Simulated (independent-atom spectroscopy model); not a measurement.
**AgSnSe₂: photoelectron survey**

Material: AgSnSe₂, density 6.917 g/cm³ (from a DFT-relaxed cell). Peak areas are calculated for a homogeneous solid (computed cross sections, dipole angular factors, TPP-2M paths, tabulated binding energies of the elements, no chemical shifts). The TPP-2M gap parameter is set to 0, which shortens the paths if the solid is an insulator. Listed are full shells bound by more than 14 eV, with kinetic energy above 150 eV and area above 1 % of the strongest (a doublet is listed only if both partners pass the cuts on binding and kinetic energy, and then whole if its stronger partner passes 1 %); Auger lines and the 2s levels of N, O and F are left out, and shallow levels are bands in real solids.

Conditions: photon energy 1486.7 eV, 60° between source and analyser.

```
binding energy (eV)  assignment  relative intensity
               23.9    Sn 4d5/2                14.6
               24.9    Sn 4d3/2                10.2
               54.6    Se 3d5/2                24.1
               55.5    Se 3d3/2                16.6
               58.3    Ag 4p3/2                12.6
               63.7    Ag 4p1/2                 6.5
               83.6       Sn 4p                24.3
               97.0       Ag 4s                 6.0
              137.1       Sn 4s                 7.2
              160.7    Se 3p3/2                52.1
              166.5    Se 3p1/2                26.9
              229.6       Se 3s                24.6
              368.3    Ag 3d5/2                78.7
              374.0    Ag 3d3/2                54.1
              484.9    Sn 3d5/2               100.0
              493.2    Sn 3d3/2                68.7
              573.0    Ag 3p3/2                53.7
              603.8    Ag 3p1/2                26.1
              714.6    Sn 3p3/2                54.8
              719.0       Ag 3s                17.8
              756.5    Sn 3p1/2                25.7
              884.7       Sn 3s                16.7
```

Question: How do the shares of the listed intensity compare with the atomic fractions?

Answer: Sn: 44.6 % of the intensity, 25.0 % of the atoms; Ag: 35.4 % of the intensity, 25.0 % of the atoms; Se: 20.0 % of the intensity, 50.0 % of the atoms. Subshell cross sections and mean free paths differ from peak to peak.
